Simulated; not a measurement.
The cell is the one relaxed in the Materials Project (mp-632319), not relaxed further here; entries there can be hypothetical.

A run on CsH: DFT, r2SCAN, all-electron LAPW, scalar-relativistic. The input:

```yaml
crystal:
  lattice:
    - [3.81840854, 0.0, 0.0]
    - [0.0, 3.81840854, 0.0]
    - [0.0, 0.0, 3.81840854]
  atoms:
    - { symbol: Cs, position: [0.0, 0.0, 0.0] }
    - { symbol: H, position: [0.5, 0.5, 0.5] }
kpoints:
  mp_grid: { grid: [8, 8, 8] }
scf:
  occupations: { method: fermi_dirac, width: 0.01 }
hamiltonian:
  xc: r2scan
  pseudopotentials:
    kind: all_electron
    lapw: { basis_error: 0.0005, muffin_tin_radii: { Cs: 1.852, H: 1.852 } }
output:
  forces: true
  stress: true
  eigenvalues: true
```

Problem. Can this result be used?

Solution. No. The program refused the input. The typed spheres overlap: twice 1.852 Å exceeds the shortest distance, 3.307 Å; smaller radii, or none typed, cure it. It says:
```
Error: `kind: all_electron` solves this crystal on LAPW (the input types lapw, or this build lists no dataset of some species for it), and no LAPW basis is found for it: the given muffin-tin radii of H and Cs, or the smallest supported ones, add up to 3.704 Å, and 3.307 Å are free between these atoms; give smaller radii, or leave one out; where each species has a listed dataset, leave lapw and dirac_shells out and run without spin–orbit coupling, or set another kind (and leave the keys of all_electron out)
```
 The same cell converged in the base run, which differs by not having this change: all sphere radii typed as 1.852 A.
